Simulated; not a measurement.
The system is NbAs2.

```
CELL_PARAMETERS angstrom
4.68400 -1.69800 0.00000
4.68400 1.69800 0.00000
-3.83093 0.00000 6.79326
ATOMIC_POSITIONS crystal
Nb 0.84260 0.84260 0.80350
Nb 0.15740 0.15740 0.19650
As 0.14000 0.14000 0.52800
As 0.86000 0.86000 0.47200
As 0.59410 0.59410 0.89160
As 0.40590 0.40590 0.10840
```

A run of the program on this cell left the log below. Logs are shortened: lines on timing, memory, paths and dates and some standing lists are left out, and cuts for length are marked.

```text
Warning: RAYON_NUM_THREADS=2 ignored (pool sized by the plan → 2); use --threads N
Engine: dft, x86_64-unknown-linux-gnu
Pseudopotentials: kind: paw
Pseudopotential: Nb, paw, valence charge 13, recommended cutoff 420 eV (normal), Nb.paw
Pseudopotential: As, paw, valence charge 15, recommended cutoff 420 eV (normal), As.paw
Functional definition: PBEsol
  exchange = pbesol_x
  correlation = pbesol_c
Crystal: 6 atoms, lattice volume = 108.059 Å³
Basis set: ecut = 420 eV, 2131 PW (Γ), exchange–correlation on 72×72×108 points (8 copies of the dense FFT grid, shifted against one another)
Bands: 52, of which v1, the nominal top of the filled ones, is band 43 counted from 1 (42 counted from 0)
Symmetry: 4 space group operations
Space group: C2/m (ITA 12), of the structure as read, at distance tolerance 4.8e-5 Å
k-points: 95 of 324
Non-local potential: Nb, projectors of the file, l = 0: 3, l = 1: 2, l = 2: 2, l = 3: 1
Non-local potential: As, projectors of the file, l = 0: 2, l = 1: 2, l = 2: 3, l = 3: 1
PAW form: soft (Blöchl's): semilocal exchange-correlation on the pseudo side does not see the compensation charge
[... 119 lines left out ...]
  max |Σ_I F_I| component: 1.08e-19 eV/Å
--- Stress (GPa, compression-positive) ---
       -0.001011      -0.000000      -0.000334
       -0.000000      -0.001988      -0.000000
       -0.000334      -0.000000      -0.006278
  P = ⅓ Tr σ = -0.0031 GPa (-0.031 kbar)
--- Band table (eV; the first three rows and the last of 95) ---
  k-point 0: bands = ["-39.9905", "-39.9590", "-20.8266", "-20.7668", "-20.7663", "-20.7493", "-20.7193", "-20.6870", "-20.6736", "-20.6731", "-20.6670", "-20.6424", "-20.5215", "-20.5091", "-20.5050", "-20.5029", "-20.4872", "-20.4780", "-20.4779", "-20.4766", "-20.4703", "-20.4554", "-16.2995", "-16.1668", "-16.1357", "-16.0304", "-15.9989", "-15.9489", "0.9095", "2.8715", "4.5949", "6.2626", "8.7800", "9.6631", "10.1205", "12.1224", "12.8484", "12.9140", "13.0131", "13.0598", "13.6817", "13.9727", "14.5627", "15.6479", "16.0644", "16.8869", "17.7200", "17.8152", "18.4585", "18.5413", "19.5773", "19.9828"]
  k-point 1: bands = ["-39.9903", "-39.9592", "-20.8266", "-20.7668", "-20.7663", "-20.7494", "-20.7193", "-20.6870", "-20.6737", "-20.6732", "-20.6670", "-20.6423", "-20.5214", "-20.5091", "-20.5050", "-20.5029", "-20.4872", "-20.4780", "-20.4779", "-20.4765", "-20.4703", "-20.4554", "-16.2896", "-16.1723", "-16.1339", "-16.0318", "-15.9976", "-15.9555", "1.0745", "2.4863", "4.7731", "6.2705", "8.9699", "9.9265", "10.1243", "12.0774", "12.2488", "12.7608", "13.0367", "13.2311", "13.9205", "14.0137", "14.1199", "15.7297", "16.3722", "16.5623", "17.5785", "17.6435", "18.4522", "18.6304", "19.6363", "19.7683"]
  k-point 2: bands = ["-39.9901", "-39.9594", "-20.8266", "-20.7668", "-20.7663", "-20.7495", "-20.7193", "-20.6870", "-20.6737", "-20.6732", "-20.6670", "-20.6423", "-20.5213", "-20.5091", "-20.5050", "-20.5029", "-20.4872", "-20.4780", "-20.4780", "-20.4765", "-20.4703", "-20.4555", "-16.2786", "-16.1787", "-16.1322", "-16.0331", "-15.9963", "-15.9623", "1.3497", "2.0382", "4.8989", "6.2744", "9.3373", "9.8165", "10.5270", "11.3236", "12.7033", "12.7524", "12.7582", "13.0965", "13.4675", "14.1923", "14.6385", "14.9491", "16.9503", "16.9933", "17.0558", "17.5644", "18.1325", "18.6131", "19.5258", "19.7182"]
  k-point 94: bands = ["-39.9880", "-39.9573", "-20.8355", "-20.8043", "-20.7393", "-20.7267", "-20.7073", "-20.7025", "-20.6782", "-20.6701", "-20.6548", "-20.6511", "-20.5189", "-20.5092", "-20.5071", "-20.5018", "-20.4871", "-20.4808", "-20.4792", "-20.4779", "-20.4655", "-20.4550", "-16.2905", "-16.1893", "-16.1258", "-16.0640", "-16.0261", "-15.9468", "2.6881", "2.7283", "3.8923", "4.1201", "9.2729", "9.3960", "11.9901", "12.3474", "12.7142", "12.8363", "13.1434", "13.6827", "13.8531", "14.2382", "14.6602", "14.7297", "16.2561", "16.6587", "16.9537", "17.6782", "17.9456", "17.9838", "18.4886", "19.0002"]
--- Relaxed structure (5 steps of the walk, 4 accepted, 1 SCFs on fresh bases) ---
  F+E_penalty+E_count = -28246.55491071 eV   max|allowed force component| = 1.625e-3 eV/Å   (the final SCF, on the basis selected at the relaxed cell)
  cell:  # Å, volume = 106.2568 Å³
    - [4.664982742575709, -1.6816591857061651, 0.00022932995266399602]
    - [4.664982742575709, 1.6816591857061651, 0.00022932995266399867]
    - [-3.815043549670877, 5.009904767596144e-18, 6.77215253626607]
  atoms:
    - { symbol: Nb, position: [0.8432371122542099, 0.8432371122542099, 0.8044802280035632] }
    - { symbol: Nb, position: [0.15676288774579017, 0.15676288774579017, 0.19551977199643686] }
    - { symbol: As, position: [0.14117395776488892, 0.14117395776488892, 0.528216901471048] }
    - { symbol: As, position: [0.8588260422351113, 0.8588260422351113, 0.471783098528952] }
    - { symbol: As, position: [0.5947780229998434, 0.5947780229998434, 0.8917812099750759] }
    - { symbol: As, position: [0.4052219770001567, 0.4052219770001567, 0.10821879002492411] }
```

**Question.** What input gives this log?

**Answer.** Relaxation of cell and atoms with PBEsol, no spin polarisation. The files as run (others can give the same):

input.yaml
```yaml
crystal:
  lattice:
    - [4.684, -1.698, 0.0]
    - [4.684, 1.698, 0.0]
    - [-3.8309299028, 0.0, 6.79325968]
  atoms:
    - { symbol: Nb, position: [0.8426, 0.8426, 0.8035] }
    - { symbol: Nb, position: [0.1574, 0.1574, 0.1965] }
    - { symbol: As, position: [0.14, 0.14, 0.528] }
    - { symbol: As, position: [0.86, 0.86, 0.472] }
    - { symbol: As, position: [0.5941, 0.5941, 0.8916] }
    - { symbol: As, position: [0.4059, 0.4059, 0.1084] }
hamiltonian:
  xc: pbesol
  pseudopotentials: { kind: paw }
kpoints:
  mp_grid: { grid: [9, 9, 4] }
scf:
  occupations: { method: fermi_dirac, width: 0.05 }
output:
  forces: true
  stress: true
  eigenvalues: true
relax:
  f_tol: 0.01
  max_steps: 40
  cell: { stress_tol: 0.05 }
```

Potentials or basis: built-in PAW.
Run with:
```console
$ dft run input.yaml --threads 2 --pin off --max-ram 5632MiB --backend cpu --events-out ev --progress --plain --runs-dir out
```

Caveat: the plane-wave basis is chosen anew once the cell has moved, so the energies of steps on either side of that aren't comparable; the PAW data sets come from PBE, with cores solved anew for the run's functional, which leaves a small shift of forces and pressure.
